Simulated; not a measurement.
YB2, space group P6/mmm: an all-electron equation of state, run with an electronic-structure code through its Python package.

The script, `eos_lapw_yb2.py`:
```python
"""E(V) of YB2 on LAPW."""

from dataclasses import dataclass

import dft as az
from ase.eos import EquationOfState
from ase.units import GPa
import numpy as np


@dataclass
class Options:
    occupations: str = "fermi_dirac"
    xc: str = "pbesol"
    kgrid: tuple[int, ...] = (10, 10, 8)


settings = Options()

VECTORS = np.array([
    [3.3042, 0.0, 0.0],
    [-1.6521, 2.861521, 0.0],
    [0.0, 0.0, 3.8465],
])
SITES = [
    ("Y", (0.0, 0.0, 0.0)),
    ("B", (1 / 3, 2 / 3, 0.5)),
    ("B", (2 / 3, 1 / 3, 0.5)),
]


def crystal_on(cell):
    crystal = az.Crystal(lattice=az.Lattice.of(cell))
    for symbol, position in SITES:
        crystal = crystal.atom(symbol, position)
    return crystal

volumes, energies = [], []
for scale in np.linspace(0.92, 1.08, 5):
    cell = VECTORS * scale ** (1 / 3)
    model = (
        crystal_on(cell).calculation()
        .occupations(settings.occupations)
        .functional(settings.xc)
        .kpoints(*settings.kgrid)
        .pseudopotentials("all_electron", lapw=True)
    )
    data = model.run(threads=1, pin="off").report
    volumes.append(abs(np.linalg.det(cell)) / len(SITES))
    energies.append(data["free_energy_ev"] / len(SITES))
    print(f"{scale:.3f} {volumes[-1]:9.4f} A^3/atom {energies[-1]:16.5f} eV/atom  (estimated basis error {1000 * data['lapw_basis_errors']['total_ev_per_atom']:.2f} meV/atom)")
v0, e0, bulk = EquationOfState(volumes, energies, eos="birchmurnaghan").fit()
print(f"V0 = {v0:.4f} A^3/atom, B0 = {bulk / GPa:.1f} GPa")
```

Its results, one of them left out:

| V (Å³/atom) | F less the lowest row shown (meV/atom) |
| --- | --- |
| 11.153 | 20.82 |
| 11.638 | 0.00 |
| 12.123 | 2.25 |
| 12.608 | 23.54 |
| 13.093 | ? |

What is the missing energy at 13.093 Å³ an atom?

A third-order Birch-Murnaghan fit, E = E0 + (9 V0 B0 / 16) [(t - 1)³ B' + (t - 1)² (6 - 4t)] with t = (V0/V)^(2/3), through the 4 rows shown gives V0 = 11.825 Å³, B0 = 172.0 GPa, B' = 3.69 and E0 = -1.63 meV. At V = 13.093 Å³, t = 0.93435, and the fit extrapolates to 60.55 meV. The run gave 60.46 meV, a miss of 0.09 meV.

Caveats:
- The run is spin-unpolarised.
- Shape and fractional positions are held along the curve, so the bulk modulus is an upper value where they are free to relax.
- The starting cell is as deposited in a crystallographic database; the results hold for this polymorph, which needn't be the stable one.
- The whole script took 75 s on 1 thread of Arm Neoverse V2, on a shared host, peak memory 0.47 GiB.
